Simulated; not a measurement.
## YCo₅: frozen-core PAW against all-electron methods

```
Y Co
1.0
     4.94200    0.00000    0.00000
    -2.47100    4.27990    0.00000
     0.00000    0.00000    3.97600
Y Co
1 5
Direct
  0.00000 0.00000 0.00000
  0.33333 0.66667 0.00000
  0.66667 0.33333 0.00000
  0.50000 0.00000 0.50000
  0.50000 0.50000 0.50000
  0.00000 0.50000 0.50000
```

Atom numbers follow the list: Y1, Co2, Co3, Co4, Co5, Co6.

Conventional cell: a = 4.942 Å, b = 4.942 Å, c = 3.976 Å, α = 90.00°, β = 90.00°, γ = 120.00°. Y (atom 1) has 18 Co at 2.85 to 3.17 Å as nearest neighbours. Around Co (atom 2) lie 6 Co at 2.45 Å. Co (atom 4) is surrounded by 8 Co at 2.45 to 2.47 Å.

The cell is COD entry 1524434, as deposited and not checked against the literature; nothing was relaxed.

Other magnetic orders may lie lower; this is the state that the run reached.

Levels of theory: DFT, PBE, PAW with the program's default frozen-core files, scalar-relativistic; DFT, PBE, all-electron PAW with datasets made for the crystal, scalar-relativistic; DFT, PBE, all-electron LAPW, scalar-relativistic.

For PAW: a Γ-centred 8×8×9 k mesh, Fermi–Dirac smearing of 0.03 eV, cutoff 420 eV, spin-polarised from start moments Co2 2, Co3 2, Co4 2, Co5 2, Co6 2 μB. The crystal-made all-electron datasets (AE datasets) take a cutoff of 320 eV at this cell. LAPW targets a basis error of 1 meV/atom. The runs share mesh, smearing and spin set-up. Plane-wave (PAW) pressures include the program's estimate of the Pulay term.

Stress and pressure are positive in compression.

No spin–orbit coupling: at heavy atoms the gradients can be off by tens of per cent for that reason.

In a metal, gradients converge slowly with the k mesh: the values move by tens of per cent from one mesh to another, at times in sign, so only the comparison on one mesh counts.

Levels count from the Fermi level.

```json
{"quantity": "pressure (GPa)", "PAW": "-2.27", "AE datasets": "-2.30", "LAPW": "-2.30"}
{"quantity": "stress xx (GPa)", "PAW": "-2.00", "AE datasets": "-2.00", "LAPW": "-2.00"}
{"quantity": "stress zz (GPa)", "PAW": "?", "AE datasets": "-2.89", "LAPW": "-2.89"}
{"quantity": "moment of the cell (μB)", "PAW": "7.235", "AE datasets": "7.241", "LAPW": "7.241"}
{"quantity": "highest filled spin-up level at H (eV)", "PAW": "-0.855", "AE datasets": "-0.858", "LAPW": "-0.858"}
{"quantity": "lowest empty spin-up level at H (eV)", "PAW": "0.040", "AE datasets": "0.038", "LAPW": "0.038"}
{"quantity": "highest filled spin-up level at A (eV)", "PAW": "-0.502", "AE datasets": "-0.506", "LAPW": "-0.506"}
{"quantity": "lowest empty spin-up level at A (eV)", "PAW": "0.032", "AE datasets": "0.034", "LAPW": "0.034"}
{"quantity": "highest filled spin-up level at M (eV)", "PAW": "-0.503", "AE datasets": "-0.505", "LAPW": "-0.505"}
{"quantity": "lowest empty spin-up level at M (eV)", "PAW": "0.111", "AE datasets": "0.110", "LAPW": "0.110"}
{"quantity": "field gradient Vzz at Y1 (10²¹ V/m²)", "PAW": "?", "AE datasets": "6.33", "LAPW": "–"}
{"quantity": "field gradient Vzz at Co2 (10²¹ V/m²)", "PAW": "-3.29", "AE datasets": "?", "LAPW": "–"}
```

**Question.** Give the missing entry: row "field gradient Vzz at Y1 (10²¹ V/m²)", column "PAW".

**Answer.** 6.40.

**Question.** Give the missing entry: row "stress zz (GPa)", column "PAW".

**Answer.** -2.83.

**Question.** Give the missing entry: row "field gradient Vzz at Co2 (10²¹ V/m²)", column "AE datasets".

**Answer.** -3.01.

Time and hardware: 3 timed runs behind this (inputs of 6 atoms) needed 65 s to 4 min of wall time each, on 2 threads (processor not recorded). The program was a development build.
